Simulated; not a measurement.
Strain response of SiO$_{2}$

Level of theory: DFT LDA, scalar-relativistic, plane waves, PAW. Run with 420 eV cutoff, 6×6×6 k-mesh, Gaussian smearing of 0.02 eV, no spin polarisation.

Reference structure (relaxed):

```yaml
crystal:
  lattice:
    - [3.96212, 2.28753, 2.60648]
    - [-3.96212, 2.28753, 2.60648]
    - [0.00000, -4.57506, 2.60648]
  atoms:
    - { symbol: Si, position: [0.71536, 0.28464, 0.50000] }
    - { symbol: Si, position: [0.50000, 0.71536, 0.28464] }
    - { symbol: Si, position: [0.28464, 0.50000, 0.71536] }
    - { symbol: O, position: [0.30903, 0.69097, 0.50000] }
    - { symbol: O, position: [0.50000, 0.30903, 0.69097] }
    - { symbol: O, position: [0.69097, 0.50000, 0.30903] }
    - { symbol: O, position: [0.00000, 0.33349, 0.66651] }
    - { symbol: O, position: [0.66651, 0.00000, 0.33349] }
    - { symbol: O, position: [0.33349, 0.66651, 0.00000] }
```

Deformation: uniaxial strain along c, with the lengths of a and b and the atoms relaxed and the angles held, all within the symmetry that the strain leaves. Energies are extrapolated to zero smearing. Gaps are Kohn–Sham gaps over the whole zone.

```csv
strain (%),ΔE (meV/atom),a (Å),b (Å),c (Å),gap (eV)
-3.0,5.7,5.289,5.289,5.107,5.52
-1.5,1.4,5.277,5.277,5.186,5.57
+0.0,0.0,5.265,5.265,5.265,5.58
+1.5,1.4,5.253,5.253,5.344,5.54
+3.0,5.5,5.241,5.241,5.423,5.49
```

(1) What stiffness (1/V) d²E/dε² at zero strain does a cubic fit over all points give?

(2) How does the free axis a answer a small strain?

(3) How fast does the gap move with strain on either side?

Answers

(1) A cubic fit gives (1/V) d²E/dε² = 126 GPa at zero strain (Young's modulus along this axis, angles held).

(2) Between the innermost points its strain is -0.15 times the applied one.

(3) 4 meV per percent on the compressed side and -22 meV per percent on the stretched side; it is indirect at -1.5 %, indirect at zero and indirect at +1.5 %.

This form isn't the usual stable structure of the compound.

Cost: 5 runs of about 12 core-minutes in all, on Oxide Virtual Turin-like Processor (Zen 5) (shared hosts).